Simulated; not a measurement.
An input and the part of its output that reports the observables at the nuclei.

The start is an entry of the Crystallography Open Database (COD).

```yaml
crystal:
  lattice:
    - [2.577, 1.4878316437, 4.5943333333]
    - [-2.577, 1.4878316437, 4.5943333333]
    - [0.0, -2.9756632874, 4.5943333333]
  atoms:
    - { symbol: Li, position: [0.2808, 0.2808, 0.2808] }
    - { symbol: Li, position: [0.7808, 0.7808, 0.7808] }
    - { symbol: Ta, position: [0.0009, 0.0009, 0.0009] }
    - { symbol: Ta, position: [0.5009, 0.5009, 0.5009] }
    - { symbol: O, position: [0.11927, 0.3637, 0.72643] }
    - { symbol: O, position: [0.72643, 0.11927, 0.3637] }
    - { symbol: O, position: [0.3637, 0.72643, 0.11927] }
    - { symbol: O, position: [0.22643, 0.8637, 0.61927] }
    - { symbol: O, position: [0.8637, 0.61927, 0.22643] }
    - { symbol: O, position: [0.61927, 0.22643, 0.8637] }
kpoints:
  mp_grid: { grid: [5, 5, 5] }
scf:
  occupations: { method: fermi_dirac, width: 0.02 }
hamiltonian:
  xc: pbe
  pseudopotentials: { kind: paw }
output:
  forces: true
  stress: true
  populations: true
  efg:
    quadrupole_moments_barn: { Li: -0.0401, Ta: 3.17, O: -0.02558 }
    contact_densities: true
relax:
  f_tol: 0.02
  max_steps: 60
```

```sh
dft run input.yaml --threads 1 --pin off --max-ram 3072MiB --backend cpu --events-out ev --progress --plain --runs-dir out
```

The run relaxes the ions first, and the block belongs to the relaxed positions.

Of the output, the block on the nuclei alone is shown; the set-up, the SCF iterations, energies, forces and stress are cut. One atom of each set with nearly equal values is shown.

```
--- PAW observables at the nuclei: V_zz in 10²¹ V/m², potentials from the cell's mean, atoms counted from 1 ---
  atom   1  Li V_zz =    +0.093800   η = 0.0000   by run symmetry: allowed   C_q = -0.0909 MHz
            electrostatic potential = -174.068131 V   contact ρ = 94.441861 e/Å³
  atom   3  Ta V_zz =    +4.749119   η = 0.0000   by run symmetry: allowed   C_q = +364.0212 MHz
            electrostatic potential = -14486.906792 V   contact ρ = 8154543.562357 e/Å³
  atom   5  O  V_zz =    +2.052762   η = 0.7342   by run symmetry: allowed   C_q = -1.2697 MHz
            electrostatic potential = -626.005234 V   contact ρ = 2156.678950 e/Å³
```

The relaxation (4 steps) took 14 s of wall time (14 s of CPU time) and 0.49 GiB at its peak, on 1 thread of AMD EPYC 9R45 96-Core Processor (Zen 5) (x86_64; 48 cores open to the job, memory cap 3.0 GiB, no GPU), a shared host with a load of 0.7 a core.

Without spin–orbit coupling the gradients at and beside Ta can be off by some per cent, at some sites by more. With these PAW files V_zz is typically within 2 to 3 % of all-electron values, but misses above 10 % occur on Li, Ta.
